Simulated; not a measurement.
## A series in volume scale on Y

Periodic Kohn-Sham DFT of a crystal at fixed atoms, scaled to volume_scale times the given cell; pressure positive in compression, energy less spherical unpolarised free atoms, largest_vzz the field gradient of largest size among the nuclei. The results are calculated, by an electronic-structure code.

The cell before it is scaled or strained (space group Fm-3m, No. 225):
```
CELL_PARAMETERS angstrom
0.00000 2.48500 2.48500
2.48500 0.00000 2.48500
2.48500 2.48500 0.00000
ATOMIC_POSITIONS crystal
Y 0.00000 0.00000 0.00000
```

Settings of every row: method all-electron LAPW; functional PBE; relativity scalar; k mesh 13x13x13; filling fermi-dirac; smearing width 0.05 eV; basis error target 1 meV/atom; nucleus gaussian.

Atom start moment: 0 on all atoms.

```
row  volume scale  V (Å³/atom)  pressure (GPa)  energy less free atoms (eV/atom)
  1        0.9405       28.865            5.56                           -4.5084
  2          0.97        29.77           3.899                            -4.535
  3             1       30.691               ?                                 ?
  4          1.03       31.612           1.075                           -4.5629
  5          1.06       32.532          -0.103                           -4.5656
```

Question: what pressure and energy less free atoms should row 3 give?

Worked fit of pressure. Take u = (V_r/V)^(2/3) − 1 with V_r = 30.691 Å³ an atom, which is twice the finite (Eulerian) strain; such expansions in the strain, on which the Birch-Murnaghan equation of state is built, carry the rest volume and the bulk modulus. The shown rows have u = 0.04174, 0.02052, -0.01952, -0.03809. Least squares give pressure = 2.402 + 70.469 × u + 124 × u² GPa; a straight line predicts inner rows, each left out in turn, worse (root mean square 0.11 against 0.0032 GPa). The rows lie off it by 0.001, -0.001, 0.001, -0.001. The pressure vanishes at u = -0.0364, or V = 32.45 Å³ an atom, and there the bulk modulus at fixed shape and fractions is B = −V dP/dV = (2/3)(1 + u) dP/du = 39.5 GPa. The withheld row has u = 0, so the fit gives 2.402 + 70.469 × (0) + 124 × (0)² = 2.402 GPa.

The calculation gave 2.402 GPa. The fit meets it to the printed digit.

Worked fit of energy less free atoms. Take u = (V_r/V)^(2/3) − 1 with V_r = 30.691 Å³ an atom, which is twice the finite (Eulerian) strain; such expansions in the strain, on which the Birch-Murnaghan equation of state is built, carry the rest volume and the bulk modulus. The shown rows have u = 0.04174, 0.02052, -0.01952, -0.03809. Least squares give energy less free atoms = −4.55299 + 0.6838 × u + 9.232 × u² eV/atom; a straight line predicts inner rows, each left out in turn, worse (root mean square 0.0085 against 0.00019 eV/atom). The rows lie off it by 0.0000, 0.0001, -0.0001, 0.0000. Its lowest point lies at u = -0.0370, or V = 32.48 Å³ an atom, and the curvature there gives the bulk modulus at fixed shape and fractions, B = (4/9)(1 + u)² E″(u)/V = 37.5 GPa. The withheld row has u = 0, so the fit gives −4.55299 + 0.6838 × (0) + 9.232 × (0)² = -4.5530 eV/atom.

The calculation gave -4.553 eV/atom. The fit meets it to the printed digit.

Timing: 5 timed runs behind this took 3.4 to 5.5 s of wall time each (median 4.1 s), on one thread (processor not recorded). The program was a development build.
